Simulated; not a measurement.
YSe:

```xyz
2
Lattice="0.0000 2.8515 2.8515 2.8515 0.0000 2.8515 2.8515 2.8515 0.0000" Properties=species:S:1:pos:R:3 pbc="T T T"
Y     2.8515    2.8515    2.8515
Se    0.0000    0.0000    0.0000
```

Base run:

```yaml
Program: an electronic-structure code
Functional: LDA
Potentials_or_basis: built-in PAW
Cutoff: "420 eV (not typed: the program's choice for these potentials)"
k_mesh: 8 × 8 × 8
Occupations: fermi-dirac, width 0.05 eV
Spin: no spin polarisation
Hubbard_terms: Y d U = 5 eV
```

Its results: band gap on the k mesh none (metal or under the smearing width); pressure 3.8 GPa.

Question: After a change of settings the same cell gave: band gap on the k mesh none (metal or under the smearing width); pressure -0.4 GPa. Which change was it?
A. hubbard terms from Y d U = 5 eV to Y d U = 1 eV
B. hubbard terms from Y d U = 5 eV to none; hubbard projectors from ortho-atomic (the default) to none
C. hubbard terms from Y d U = 5 eV to Y d U = 2 eV

Answer: C.

Caveats: U without spin polarisation on a metal has little footing; the PAW data sets come from PBE, with cores solved anew for the run's functional, which leaves a small shift of forces and pressure.

Wall-clock times with 2 atoms in the input: LDA band structure, 2.8 s; LDA+U band structure (7 runs), 2.8 to 3.8 s each. They ran on 2 threads of Arm Neoverse V1. This isn't a like-for-like benchmark. The hosts were shared with other jobs. The program was a development build.
